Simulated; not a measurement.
Cu3Pd: convergence with ecutrho ratio

Input of the first run (ecutrho ratio 4); the others differ in this setting and in those tied to it:

input.yaml

```yaml
crystal:
  lattice:
    - [3.697, 0.0, 0.0]
    - [0.0, 3.697, 0.0]
    - [0.0, 0.0, 3.659]
  atoms:
    - { symbol: Pd, position: [-0.008928, 0.010984, 0.004227] }
    - { symbol: Cu, position: [0.488806, 0.489425, -0.003862] }
    - { symbol: Cu, position: [0.503295, -0.008996, 0.502296] }
    - { symbol: Cu, position: [-0.001624, 0.485121, 0.493625] }
hamiltonian:
  xc: lda
  pseudopotentials: { kind: paw }
kpoints:
  mp_grid: { grid: [5, 5, 5] }
scf:
  occupations: { method: fermi_dirac, width: 0.1 }
output:
  forces: true
  stress: true
  eigenvalues: true
basis:
  ecutrho_ratio: 4
```

Potentials or basis: built-in PAW.

Launch:

```sh
$ dft run input.yaml --threads 2 --pin off --max-ram 5632MiB --backend cpu --events-out ev --progress --plain --runs-dir out
```

The cell isn't the ideal one: atoms moved at random, drawn with an rms of 0.05 Å.

Hardware: 2 threads of Arm Neoverse V1 (shared host).

| ecutrho ratio | energy less the tightest run, at zero smearing (meV/atom) | SCF cycles | CPU time (s) | peak memory (GiB) |
| --- | --- | --- | --- | --- |
| 4 | 0.00 | 7 | 17 | 0.36 |
| 5 | 0.00 | 7 | 17 | 0.36 |
| 6 | 0.00 | 7 | 17 | 0.36 |
| 8 | 0.00 | 7 | 17 | 0.38 |
| 10 | 0.00 | 7 | 17 | 0.39 |
| 12 | 0.00 | 7 | 17 | 0.4 |

Against the tightest run, the energy stays within 1 meV/atom from 4 on. The tightest run that finished is the yardstick and may itself not be fully converged.
